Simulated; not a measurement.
**Comparing deformations in CdTe**

Level of theory: DFT PBEsol, scalar-relativistic, plane waves, PAW. Cutoff 420 eV, Γ-centred 8×8×8 k-points, Gaussian smearing of 0.05 eV. No spin polarisation. Energies are free energies at this smearing, counted from the undisturbed cell; pressure is positive in compression.

The undisturbed cell (relaxed at this level):

```xyz
2
Lattice="0.0000 3.2447 3.2447 3.2447 0.0000 3.2447 3.2447 3.2447 0.0000" Properties=species:S:1:pos:R:3 pbc="T T T"
Cd    0.0000    0.0000    0.0000
Te    4.8670    4.8670    4.8670
```

The cell is strained by ε times a Voigt pattern (xx, yy, zz, yz, xz, xy; engineering shear) with fractional coordinates fixed. τ = (1/V0) dE/dε comes from the stress tensor. Of each scan, only the three points used here are listed.

| pattern | ε | τ (GPa) |
| --- | --- | --- |
| (0, 0, 0, 1, 0, 0) | -0.0100 | -0.374 |
| (0, 0, 0, 1, 0, 0) | 0.0000 | 0.000 |
| (0, 0, 0, 1, 0, 0) | 0.0050 | 0.187 |
| (0, 1, 0, 0, 0, 0) | -0.0250 | -1.36 |
| (0, 1, 0, 0, 0, 0) | 0.0000 | 0.00 |
| (0, 1, 0, 0, 0, 0) | 0.0250 | 1.28 |

Q: Which constants do the scans give, and which deformation costs least for the same size of strain tensor?

A: The slope dτ/dε at zero (parabola through three points) is pᵀCp: (0, 0, 0, 1, 0, 0) gives C44 = 37 GPa; (0, 1, 0, 0, 0, 0) gives C11 = 53 GPa. The size of the strain tensor, ε:ε, is ε² times 0.5, 1.0. Per unit of it the stiffnesses are 75, 53 GPa, so (0, 1, 0, 0, 0, 0) is the softest of these: at ε:ε = (1 %)² the quadratic term costs 0.56 meV/atom against 0.80 for the stiffest. These are clamped-ion values.

Forces appear on the atoms along this scan, and letting them relax would lower the energy and soften the response.

Cost: 18 runs of about 0.88 core-minutes in all, on AMD EPYC 9R45 (Zen 5) (shared hosts).